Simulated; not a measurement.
## Orbital character of the bands of CdS

```
Cd S
1.0
     0.00000    2.75324    2.75324
     2.75324    0.00000    2.75324
     2.75324    2.75324    0.00000
Cd S
1 1
Cartesian
  0.0000 0.0000 0.0000
  2.7532 2.7532 2.7532
```

Atoms are numbered in the order listed.

Conventional cell: a = 5.506 Å, b = 5.506 Å, c = 5.506 Å, α = 90.00°, β = 90.00°, γ = 90.00°. Around Cd (atom 1) lie 6 S at 2.75 Å. S (atom 2) has 6 Cd at 2.75 Å as nearest neighbours.

Structure from Materials Project entry mp-370 (possibly hypothetical), not relaxed further.

Method: DFT, r2SCAN, all-electron LAPW, scalar-relativistic.

Sampling and basis: a Γ-centred 9×9×9 k mesh, Fermi–Dirac smearing of 0.02 eV, basis error target 1 meV/atom, no spin polarisation.

Weights are projections on a minimal set of Löwdin-orthogonalised atomic shells, summed over atoms of an element; the rest lies outside that basis, and weights on diffuse cation s shells are inflated where empty shells are missing from it. Energies are in eV from the valence-band top.

Points: U (0.625, 0.250, 0.625), L (0.500, 0.500, 0.500).

```tsv
state	character
U, -12.14 eV	S 3s 86 %, Cd 4d 13 %
U, -7.95 eV	Cd 4d 97 %
U, -7.92 eV	Cd 4d 96 %
U, -7.73 eV	Cd 4d 98 %
U, -7.63 eV	Cd 4d 100 %
U, -7.20 eV	?
U, -3.56 eV	S 3p 94 %
U, -3.39 eV	S 3p 68 %, Cd 5s 27 %
U, -1.35 eV	?
L, -12.03 eV	S 3s 99 %
L, -8.14 eV (×2)	?
L, -8.06 eV	?
L, -7.66 eV (×2)	Cd 4d 100 %
L, -4.77 eV	S 3p 57 %, Cd 5s 32 %, Cd 4d 10 %
L, 0.00 eV (×2)	S 3p 93 %, Cd 4d 7 %
```

Task: Give the missing entry: row "L, -8.06 eV", column "character".

Result: Cd 4d 90 %, S 3p 7 %.

Task: Fill in "character" for the row "U, -1.35 eV".

Result: S 3p 93 %.

Task: Give the missing entry: row "U, -7.20 eV", column "character".

Result: Cd 4d 86 %, S 3s 12 %.

Task: Fill in "character" for the row "L, -8.14 eV (×2)".

Result: Cd 4d 93 %, S 3p 7 %.

Cost: the run behind this (2 atoms in its input) took 16 s (wall time) on one thread (processor not recorded). The program was a development build.
